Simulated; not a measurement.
## Field gradients of PH9N2O4 from run to run

Cell of run 1: a Materials Project structure (computed, not necessarily an observed phase).

Space group P2_1/c (No. 14); a = 10.6943, b = 6.6439, c = 7.8455 Å, β = 111.10°.

| site | Wyckoff | site symmetry | x | y | z |
| --- | --- | --- | --- | --- | --- |
| H1 | 4e | 1 | 0.8358 | 0.3001 | 0.1022 |
| H5 | 4e | 1 | 0.4653 | 0.1194 | 0.3409 |
| H9 | 4e | 1 | 0.5883 | 0.9345 | 0.4024 |
| H13 | 4e | 1 | 0.8397 | 0.8700 | 0.3663 |
| H17 | 4e | 1 | 0.8106 | 0.4118 | 0.2816 |
| H21 | 4e | 1 | 0.8824 | 0.5453 | 0.1525 |
| H25 | 4e | 1 | 0.5270 | 0.0324 | 0.1865 |
| H29 | 4e | 1 | 0.6223 | 0.1802 | 0.3612 |
| H33 | 4e | 1 | 0.9675 | 0.3562 | 0.2978 |
| P | 4e | 1 | 0.7581 | 0.9032 | 0.0636 |
| N41 | 4e | 1 | 0.5510 | 0.0654 | 0.3226 |
| N45 | 4e | 1 | 0.8745 | 0.4043 | 0.2071 |
| O49 | 4e | 1 | 0.8715 | 0.7771 | 0.0344 |
| O53 | 4e | 1 | 0.6331 | 0.7737 | 0.0388 |
| O57 | 4e | 1 | 0.7276 | 0.0960 | 0.9462 |
| O61 | 4e | 1 | 0.8183 | 0.9825 | 0.2710 |

One atom of each set is listed.

All runs are DFT with the program (plane waves and PAW, scalar-relativistic unless spin–orbit coupling is named, Γ-centred meshes, Fermi–Dirac smearing where given) in this cell.

Run 1: PBE, atoms as given; 420 eV, 2×3×3 k-points, smearing 0.02 eV.
Run 2: r2SCAN, atoms as given; 500 eV, 2×3×3 k-points, smearing 0.02 eV.
Run 3: PBE, gradients read without the response of the cores, atoms as given; 420 eV, 2×3×3 k-points, smearing 0.02 eV.

Problem. What does each run give, and what moves the gradients most?

Solution. 

| run | O49 V_zz (η) | O53 V_zz (η) | O57 V_zz (η) | O61 V_zz (η) |
| --- | --- | --- | --- | --- |
| 1 | 8.33 (0.25) | 8.60 (0.13) | 8.68 (0.12) | 11.21 (0.83) |
| 2 | 8.54 (0.24) | 8.72 (0.12) | 8.82 (0.12) | 11.39 (0.85) |
| 3 | 8.58 (0.24) | 8.87 (0.13) | 8.95 (0.12) | 11.52 (0.84) |

V_zz in 10²¹ V/m²; 4 of the 16 sets of like atoms are followed. Against run 1, the gradient tensors on these sites move by at most 0.24 in run 2 (O49), 0.31 in run 3 (O61). Taken one at a time, the response of the cores moves the tensors on these sites by up to 0.31 (largest principal value of the change, on O61), the functional (r2SCAN with its higher cutoff) by 0.24 (O49).

In run 2 the atoms aren't at the calculated equilibrium (largest force 0.67 eV/Å).

Timing: 3 timed runs behind this (inputs of 64 atoms) needed 86 s to 2.8 min of wall time each, on one thread of AMD EPYC 7R43 (Zen 3). Launch command: `dft run input.yaml --threads 1 --pin off --max-ram 2560MiB --backend cpu --events-out ev --progress --plain --runs-dir out`. The hosts were shared, and the program was a development build.
